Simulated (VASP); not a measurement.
# AlAs: G0W0 on PBE against volume over the given one and cell

AlAs, F-43m (no. 216), 2 atoms in the cell. PBE, GW; PAW potentials As_GW, Al_GW (PBE set).

| Volume over the given one | Cell | Quasiparticle gap on the mesh (eV) | Gap of the starting point on the mesh (eV) | Quasiparticle gap at the zone centre (eV) | Starting gap at the zone centre (eV) | Gap correction (eV) | Time (s) |
|---|---|---|---|---|---|---|---|
| 0.94 | scale = 0.94 | 1.95 | 1.29 | 3.62 | 2.54 | 0.66 | 23 |
| 0.97 | scale = 0.97 | 2.00 | 1.35 | 3.34 | 2.29 | 0.64 | 24 |
| 1 | as given | ? | ? | ? | ? | ? | 24 |
| 1.03 | scale = 1.03 | 2.06 | 1.46 | 2.80 | 1.81 | 0.60 | 24 |

What would be expected in the open row?

Answer: Quasiparticle gap on the mesh (eV): 2.03, Gap of the starting point on the mesh (eV): 1.41, Quasiparticle gap at the zone centre (eV): 3.06, Starting gap at the zone centre (eV): 2.04, Gap correction (eV): 0.62.

Limits: the dielectric constant isn't converged on this mesh.

## Input of the first row

INCAR.step1:
```
PREC = Accurate ; ENCUT = 300
ISMEAR = 0 ; SIGMA = 0.05
LASPH = T ; LREAL = F
GGA = PE ; ALGO = Normal
EDIFF = 1E-8 ; NELM = 150
LWAVE = T ; LCHARG = F
KPAR = 4
```

INCAR.step2, as INCAR.step1 but for:
```
- ALGO = Normal
- NELM = 150
+ ALGO = Exact
+ NELM = 1
+ ISTART = 1
+ NBANDS = 196
+ LOPTICS = T
```

INCAR.step3:
```
PREC = Accurate ; ENCUT = 300
ISMEAR = 0 ; SIGMA = 0.05
LASPH = T ; LREAL = F
GGA = PE ; ALGO = EVGW0
NBANDS = 196 ; NBANDSGW = 8
ENCUTGW = 160 ; NOMEGA = 48
PRECFOCK = Fast ; ISTART = 1
LWAVE = F ; LCHARG = F
NELMGW = 1 ; KPAR = 4
```

KPOINTS:
```
k-points
0
Gamma
  4 4 4
```

POSCAR:
```
AlAs
1.0
    0.0000000000      2.7726205221      2.7726205221
    2.7726205221      0.0000000000      2.7726205221
    2.7726205221      2.7726205221      0.0000000000
As Al
1 1
Direct
    0.7500000000      0.7500000000      0.7500000000
    0.0000000000      0.0000000000      0.0000000000
```

Commands (each step's output is kept before the next begins):
```
cat potpaw_PBE.64/As_GW/POTCAR potpaw_PBE.64/Al_GW/POTCAR > POTCAR
cp INCAR.step1 INCAR
mpirun -np 4 vasp_std > vasp.out
cp INCAR.step2 INCAR
mpirun -np 4 vasp_std > vasp.out
cp INCAR.step3 INCAR
mpirun -np 4 vasp_std > vasp.out
```

VASP 6.6.1 took 23 s on 4 cores (Intel Xeon Platinum 8259CL @ 2.50GHz (Skylake/Cascade Lake)), a shared host.
